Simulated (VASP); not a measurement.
Runs of VASP 6.6.1 on BaSrO2. All rows change the cell; the cell of one of them follows. It takes space group P4/mmm (No. 123, tetragonal). The conventional cell has a = 4.034 Å, b = 4.034 Å, c = 5.428 Å, α = 90.00°, β = 90.00°, γ = 90.00°. Around Ba (site symmetry 4/mmm) lie 6 O at 2.71 to 2.85 Å. Sr (site symmetry 4/mmm) is surrounded by 6 O at 2.71 to 2.85 Å. O (site symmetry 4/mmm) is surrounded by 2 Ba at 2.71 Å and 4 Sr at 2.85 Å. O (site symmetry 4/mmm) has 2 Sr at 2.71 Å and 4 Ba at 2.85 Å as nearest neighbours. The cell comes from a database or a generator and needn't be the stable form of this composition.

```tsv
cell	gap on the mesh (eV)	pressure (GPa)
strain +0.050 along x and y, +0.000 along z, atoms carried along	2.24	(a)
strain -0.050 along x and y, -0.025 along z, atoms carried along	1.55	9.0
strain -0.050 along x and y, +0.050 along z, atoms carried along	1.59	(b)
strain +0.050 along x and y, -0.050 along z, atoms carried along	1.76	-4.4
```

Alike in all rows: task single point; level PBEsol; potentials or basis VASP PAW PBE potentials, release 64 (Ba_sv, Sr_sv, O); no spin polarisation; k mesh 8 × 8 × 6; cutoff (eV) 520; smearing gaussian 0.05 eV.

Problem. Fill in the values left out.

Solution. (a) -8.1; (b) 3.0.

Caveats: the PAW data sets were made with another functional, which shifts forces and pressure a little; spin-orbit coupling is left out, which moves the levels of the heavy elements.

A k mesh can miss the band edges, and the runs leave out spin-orbit coupling on Ba, Sr.

Timing: 4 timed runs behind this (PBEsol single point; inputs of 4 atoms) needed 64 s to 2 min of wall time each, on one MPI rank of AMD EPYC 9R45 (Zen 5). Launch command: `mpirun -np 1 vasp_std > vasp.out`. The hosts were shared, so the times are rough.
